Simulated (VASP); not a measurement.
The system is Na2CO3.

```
Na C O
1.0
     5.21057    0.00000    0.00000
    -2.60528    4.51249    0.00000
     0.00000    0.00000    6.07266
Na C O
4 2 6
Cartesian
  0.0000 3.0083 1.5182
  2.6053 1.5042 4.5545
  0.0000 0.0000 3.0363
  0.0000 0.0000 0.0000
  2.6053 1.5042 1.5182
  0.0000 3.0083 4.5545
  2.6053 2.7944 1.5182
  0.0000 1.7181 4.5545
  -1.1174 3.6535 4.5545
  1.4879 0.8590 1.5182
  3.7227 0.8590 1.5182
  1.1174 3.6535 4.5545
```

The cell comes from a database or a generator and needn't be the stable form of this composition.

Base run:

```yaml
Program: VASP 6.6.1
Functional: PBE
Potentials_or_basis: VASP PAW PBE potentials, release 64 (Na_pv, C, O)
Cutoff: 520 eV
k_mesh: 5 × 5 × 4
Occupations: fermi-dirac, width 0.02 eV
Spin: no spin polarisation
```

Its results: band gap on the k mesh 3.42 eV, direct; pressure 4.2 GPa; largest force 0.354 eV/Å.

Problem. The run is repeated on the same cell with these changes: functional from PBE to r2SCAN. What comes out?

Solution. Band gap on the k mesh 4.06 eV, direct; pressure 0.4 GPa; largest force 0.020 eV/Å.

r2SCAN gives the wider gap, since meta-GGAs in the generalised Kohn-Sham scheme recover part of the derivative discontinuity.

Caveats: an odd mesh through Γ misses points on the zone boundary, where band edges often lie; the PAW data sets were made with another functional, which shifts forces and pressure a little (some runs).

Of two timed runs behind this (inputs of 12 atoms), the shorter took 79 s of wall time and the longer 4.2 min, on one MPI rank of Intel Xeon 6975P-C (Granite Rapids). Launch command: `mpirun -np 1 vasp_std > vasp.out`. The hosts were shared with other jobs, which can slow a run.
